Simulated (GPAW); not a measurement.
Runs of GPAW 26.7.0 on GaAs. The structure is hexagonal, space group P6_3mc (No. 186). Conventional cell: a = 3.994 Å, b = 3.994 Å, c = 6.586 Å, α = 90.00°, β = 90.00°, γ = 120.00°. As (site symmetry 3m) is surrounded by 4 Ga at 2.45 to 2.46 Å. Ga (site symmetry 3m) has 4 As at 2.45 to 2.46 Å as nearest neighbours. Measurements of this composition are mostly on another form, of space group No. 216.

```csv
task,level,potentials or basis,spin,cell,k mesh,cutoff (eV),smearing,maxiter,optimizer,fmax,max steps,target pressure,gap on the mesh (eV),pressure (GPa),relaxed volume (Å³/atom),largest force (eV/Å)
relaxation of cell and atoms,PBE+D3(BJ),"GPAW PAW data sets (gpaw-data 1.2.1), pw",off,relaxed to -2 GPa,6 × 6 × 3,600,fermi-dirac 0.05 eV,150,LBFGS,0.01 eV/Å,100,-2 GPa,0.16,-2.0,-,0.01
band structure,vdW-DF2,"GPAW PAW data sets (gpaw-data 1.2.1), pw","SOC, no magnetisation",as given,6 × 6 × 3,600,fermi-dirac 0.05 eV,150,-,-,-,-,(d),-,-,(a)
single point,PBE,"GPAW PAW data sets (gpaw-data 1.2.1), pw",off,as given,6 × 6 × 4,450,fermi-dirac 0.05 eV,120,-,-,-,-,0.53,(b),-,0.02
dielectric tensor,PBE,"GPAW PAW data sets (gpaw-data 1.2.1), pw",off,as given,6 × 6 × 4,450,fermi-dirac 0.001 eV,150,-,-,-,-,0.53,-,-,-
relaxation of cell and atoms,BLYP+D3,"PAW data sets generated in the run's folder for this functional, pw",off,relaxed,6 × 6 × 3,600,fermi-dirac 0.05 eV,150,BFGS,0.05 eV/Å,40,-,none,0.0,24.31,0.04
relaxation of cell and atoms,revPBE+D4,"the program's PAW data sets (release 1.2.1) made for this functional, pw",off,relaxed,6 × 6 × 3,600,fermi-dirac 0.05 eV,150,BFGS,0.02 eV/Å,60,-,0.62,0.0,22.74,-
relaxation of cell and atoms,RPBE+D3,"the program's PAW data sets (release 1.2.1) made for this functional, pw",off,relaxed,6 × 6 × 3,600,fermi-dirac 0.05 eV,150,FIRE,0.02 eV/Å,100,-,0.35,0.0,(c),-
single point,TB-mBJ,"GPAW PAW data sets for LDA (gpaw-data 1.2.1), pw",off,as given,6 × 6 × 4,600,fermi-dirac 0.05 eV,150,-,-,-,-,1.54,-,-,-
```

Estimate the missing entries.

(a) 0.05; (b) 3.8; (c) 23.69; (d) 0.21.

Caveats: the real-space grid changes only in steps as the cell moves (some runs); the PAW data sets were made with another functional, which shifts forces and pressure a little (some runs); spin-orbit coupling was added after a scalar SCF, so levels and gaps hold it while energy, forces, pressure and moments don't (some runs); this program's spin-orbit splittings come out too wide for heavy elements (some runs); the cutoff is short for stress and forces, so pressures can be off by a GPa or more (some runs); the dielectric constant isn't converged in the k mesh (some runs); the gap is small at this level, which inflates the dielectric constant (some runs).

A k mesh can miss the band edges, and rows without SOC leave out spin-orbit coupling on As, Ga.

A gap of «none» marks a metal or a gap under the smearing width.

Run times: 8 timed runs behind this (inputs of 4 atoms) took 10 s to 13 min of wall time each (median 55 s), on one thread of various AMD EPYC, Arm Neoverse and Intel Xeon processors. For example: PBE single point, 10 s; TB-mBJ single point, 31 s; revPBE+D4 cell relaxation, 33 s; BLYP+D3 cell relaxation, 56 s; PBE+D3(BJ) cell relaxation, 65 s; RPBE+D3 cell relaxation, 2.7 min. Each time covers all that its run computed. The hosts were shared, so the times are rough.
